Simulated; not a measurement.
La2MgTiO6 (P2_1/c) from a database structure, relaxed with r2SCAN. It is monoclinic, P2_1/c (No. 14); conventional cell a = 5.558 Å, b = 5.587 Å, c = 9.624 Å, β = 125.2°, 12.21 Å³ an atom. La is surrounded by 8 O at 2.40–2.80 Å; Mg is surrounded by 6 O at 2.07 Å; Ti is surrounded by 6 O at 1.96–1.97 Å; O is surrounded by 1 Ti at 1.96 Å and 1 Mg at 2.07 Å and 2 La at 2.40–2.56 Å; O is surrounded by 1 Ti at 1.97 Å and 1 Mg at 2.07 Å and 3 La at 2.44–2.80 Å; O is surrounded by 1 Ti at 1.96 Å and 1 Mg at 2.07 Å and 3 La at 2.44–2.80 Å.

```cif
data_structure
_symmetry_space_group_name_H-M 'P2_1/c'
_symmetry_Int_Tables_number 14
_cell_length_a 5.5580
_cell_length_b 5.5865
_cell_length_c 9.6242
_cell_angle_alpha 90.000
_cell_angle_beta 125.179
_cell_angle_gamma 90.000
_cell_volume 244.25
loop_
_atom_site_label
_atom_site_type_symbol
_atom_site_symmetry_multiplicity
_atom_site_Wyckoff_symbol
_atom_site_fract_x
_atom_site_fract_y
_atom_site_fract_z
_atom_site_occupancy
La1 La 4 e 0.25639 0.46788 0.74951 1
Mg1 Mg 2 c 0.00000 0.50000 0.00000 1
Ti1 Ti 2 b 0.50000 0.00000 0.00000 1
O1 O 4 e 0.82074 0.51717 0.74294 1
O2 O 4 e 0.33386 0.27856 0.04218 1
O3 O 4 e 0.73604 0.20893 0.95942 1
```

4 runs of a plane-wave code on this cell differ in the functional (and in the settings that go with it). Levels are in eV from each run's valence top; v1 is the last filled band, c1 the first empty one.

Run A, mean stress -1.7 GPa (compression positive):

| point | v5 | v3 | v1 | c1 | c2 | c3 |
| --- | --- | --- | --- | --- | --- | --- |
| Γ | -0.53 | -0.15 | 0.00 | 4.94 | 5.10 | 5.22 |
| Z | -0.68 | -0.54 | -0.14 | 5.30 | 5.30 | 5.39 |
| D | -0.54 | -0.39 | -0.33 | 5.24 | 5.24 | 5.34 |
| B | -0.34 | -0.34 | -0.22 | 5.08 | 5.08 | 5.37 |
| A | -0.58 | -0.29 | -0.13 | 5.20 | 5.20 | 5.36 |
| E | -0.57 | -0.47 | -0.21 | 5.04 | 5.04 | 5.54 |

Run B, mean stress 0.0 GPa (compression positive):

| point | v5 | v3 | v1 | c1 | c2 | c3 |
| --- | --- | --- | --- | --- | --- | --- |
| Γ | -0.51 | -0.15 | 0.00 | 3.68 | 3.88 | 3.98 |
| Z | -0.64 | -0.51 | -0.13 | 4.02 | 4.02 | 4.08 |
| D | -0.51 | -0.37 | -0.31 | 3.98 | 3.98 | 4.06 |
| B | -0.32 | -0.32 | -0.20 | 3.82 | 3.82 | 4.10 |
| A | -0.54 | -0.28 | -0.12 | 3.93 | 3.93 | 4.06 |
| E | -0.54 | -0.44 | -0.20 | 3.78 | 3.78 | 4.22 |

Run C, mean stress +3.1 GPa (compression positive):

| point | v5 | v3 | v1 | c1 | c2 | c3 |
| --- | --- | --- | --- | --- | --- | --- |
| Γ | -0.50 | -0.15 | 0.00 | 3.26 | 3.47 | 3.58 |
| Z | -0.63 | -0.50 | -0.14 | 3.61 | 3.61 | 3.68 |
| D | -0.50 | -0.38 | -0.30 | 3.57 | 3.57 | 3.65 |
| B | -0.32 | -0.32 | -0.20 | 3.40 | 3.40 | 3.69 |
| A | -0.54 | -0.29 | -0.13 | 3.52 | 3.52 | 3.64 |
| E | -0.52 | -0.43 | -0.21 | 3.36 | 3.36 | 3.80 |

Run D, mean stress -1.6 GPa (compression positive):

| point | v5 | v3 | v1 | c1 | c2 | c3 |
| --- | --- | --- | --- | --- | --- | --- |
| Γ | -0.54 | -0.15 | 0.00 | 5.70 | 5.86 | 5.99 |
| Z | -0.68 | -0.55 | -0.15 | 6.07 | 6.07 | 6.15 |
| D | -0.55 | -0.40 | -0.33 | 6.00 | 6.00 | 6.10 |
| B | -0.35 | -0.34 | -0.22 | 5.85 | 5.85 | 6.14 |
| A | -0.59 | -0.30 | -0.14 | 5.96 | 5.96 | 6.13 |
| E | -0.57 | -0.48 | -0.21 | 5.80 | 5.80 | 6.31 |

Question: Match the runs to PBE, r2SCAN, HSE06, PBE0.

Answer: A is HSE06, B is r2SCAN, C is PBE, D is PBE0. In order of the gap: PBE 3.26, r2SCAN 3.68, HSE06 4.94, PBE0 5.70 eV. The stress vanishes for r2SCAN, which relaxed the cell.

Spin-unpolarised throughout; all numbers are computed.

Spin-orbit coupling is left out.

The stress of a hybrid is loosely converged in these runs.

The meshes of the hybrids are coarse, so their gaps aren't converged to the digits shown.

Wall times with 20 atoms in the input: PBE relaxation, 35 s; r2SCAN single point, 48 s; PBE band structure, 54 s; r2SCAN relaxation, 68 s; PBE0 single point, 2.6 min; HSE06 single point, 3 min. They ran on one NVIDIA H100 GPU, with 2 threads of AMD EPYC 7R13 (Zen 3). This isn't a like-for-like benchmark. The hosts were shared with other jobs. The program was a development build.
